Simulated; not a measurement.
Bulk crystal (WCl6) after relaxation:

```
CELL_PARAMETERS angstrom
3.06148 1.76755 5.58965
-3.06148 1.76755 5.58965
0.00000 -3.53509 5.58965
ATOMIC_POSITIONS crystal
W 0.00000 0.00000 0.00000
Cl 0.38397 0.08346 0.77030
Cl 0.77030 0.38397 0.08346
Cl 0.08346 0.77030 0.38397
Cl 0.61603 0.91654 0.22970
Cl 0.22970 0.61603 0.91654
Cl 0.91654 0.22970 0.61603
```

Miller indices refer to the conventional cell of R-3 (No. 148), a = 6.123 Å, b = 6.123 Å, c = 16.769 Å, α = 90.00°, β = 90.00°, γ = 120.00°. The bulk's gap is 1.66 eV.

The (001) slab of 6 planes, 8.2 Å thick with 15 Å of vacuum as cut; outer planes Cl (top) and Cl (bottom).

Computed with DFT PBE+D3(BJ), scalar-relativistic, plane waves, PAW. Plane waves to 420 eV, a k mesh through Γ of 6×6×1 on the computed 14-atom cell and Gaussian smearing (0.05 eV); no spin polarisation. A dipole correction removes the field between periodic images along c.

Results for the relaxed slab:

```
Surface energy (mean of both faces) : 0.11 J/m²
Gap of the slab on the mesh         : 1.71 eV
```

Relaxation lowers the energy by 0.000 J/m² a face; the largest move is 0.015 Å.

| plane (bottom to top) | atoms | spacing to next, bulk (Å) | relaxed (Å) | change (%) |
| --- | --- | --- | --- | --- |
| 1 | Cl3 | 1.329 | 1.333 | +0.3 |
| 2 | W | 1.329 | 1.329 | 0.0 |
| 3 | Cl3 | 2.932 | 2.951 | +0.6 |
| 4 | Cl3 | 1.329 | 1.329 | 0.0 |
| 5 | W | 1.329 | 1.333 | +0.3 |
| 6 | Cl3 |  |  |  |

Spin-orbit coupling is left out, which matters for the bands of heavy elements.

Wall time of the runs, where recorded: PBE+D3(BJ) cell relaxation (7 atoms), 19 s on 2 threads; PBE+D3(BJ) single point (2 runs, 7 to 14 atoms), 37 to 61 s each on one thread; PBE+D3(BJ) relaxation (14 atoms), 2.9 min on one thread. They ran on Intel Xeon 6975P-C (Granite Rapids) or Intel Xeon Platinum 8259CL (Skylake/Cascade Lake), where recorded. Each time covers all that its run computed. Some hosts were shared with other jobs. The program was a development build.
